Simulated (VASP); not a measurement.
H4CN2O:

```
H C N O
1.0
     5.57800    0.00000    0.00000
     0.00000    5.57800    0.00000
     0.00000    0.00000    4.68600
H C N O
8 2 4 2
Direct
  0.25971 0.75971 0.28423
  0.75971 0.74029 0.71577
  0.74029 0.24029 0.28423
  0.24029 0.25971 0.71577
  0.14358 0.64358 0.96293
  0.64358 0.85642 0.03707
  0.85642 0.35642 0.96293
  0.35642 0.14358 0.03707
  0.00000 0.50000 0.33030
  0.50000 0.00000 0.66970
  0.14598 0.64598 0.18041
  0.64598 0.85402 0.81959
  0.85402 0.35402 0.18041
  0.35402 0.14598 0.81959
  0.00000 0.50000 0.60189
  0.50000 0.00000 0.39811
```

The cell isn't the ideal one: ions relaxed at fixed cell.

Base run:

- Program: VASP 6.6.1
- Functional: PBE
- Potentials or basis: VASP PAW PBE potentials, release 64 (H, C, N, O)
- Cutoff: 520 eV
- k mesh: 4 × 4 × 5
- Occupations: fermi-dirac, width 0.02 eV
- Spin: no spin polarisation

Its results: band gap on the k mesh 5.13 eV, direct; pressure 1.0 GPa; largest force 0.312 eV/Å.

**Question.** The run is repeated on the same cell with these changes: functional from PBE to r2SCAN; further incar settings from LREAL = Auto; ALGO = Normal; EDIFF = 1e-07; NBANDS = 38 to LREAL = Auto; ALGO = Normal; EDIFF = 1e-08; NBANDS = 38. What comes out?

**Answer.** Band gap on the k mesh 5.56 eV, direct; pressure -1.9 GPa; largest force 0.284 eV/Å.

Caveats: an odd mesh through Γ misses points on the zone boundary, where band edges often lie; the PAW data sets were made with another functional, which shifts forces and pressure a little (some runs).

Cost: of two timed runs behind this (inputs of 16 atoms), the shorter needed 2.6 min of wall time and the longer 7.8 min, on one MPI rank of Intel Xeon Platinum 8259CL (Skylake/Cascade Lake). For example: PBE single point, 2.6 min. Launch command: `mpirun -np 1 vasp_std > vasp.out`. The hosts were shared with other jobs.
